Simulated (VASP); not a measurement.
Runs of VASP 6.6.1 on SnS. The cell holds a slab with vacuum, 4 atoms: a = 4.061 Å, b = 4.062 Å, c = 10.906 Å, α = 81.65°, β = 89.02°, γ = 90.00°. 

```tsv
potentials or basis	k mesh	cutoff (eV)	smearing	gap on the mesh (eV)
VASP PAW PBE potentials, release 64 (Sn_d, S)	8 × 8 × 4	520	gaussian 0.5 eV	1.27
VASP PAW PBE potentials, release 64 (Sn_d, S)	8 × 8 × 4	700	gaussian 0.02 eV	1.27
VASP PAW PBE potentials, release 64 (Sn_d, S_h)	8 × 8 × 4	900	gaussian 0.02 eV	1.26
VASP PAW PBE potentials, release 64 (Sn_d, S)	10 × 10 × 4	520	gaussian 0.02 eV	(a)
```

Alike in all rows: task single point; level PBEsol; no spin polarisation; cell as given.

Q: Estimate the missing entries.

A: (a) 1.19.

Caveats: spin-orbit coupling is left out, which moves the levels of the heavy elements.

A k mesh can miss the band edges, and the runs leave out spin-orbit coupling on Sn.

Timing: 4 timed runs behind this (PBEsol single point; inputs of 4 atoms) took 5.3 to 14 min of wall time each, on one MPI rank of Intel Xeon 6975P-C (Granite Rapids). Launch command: `mpirun -np 1 vasp_std > vasp.out`. The hosts were shared, so the times are rough.
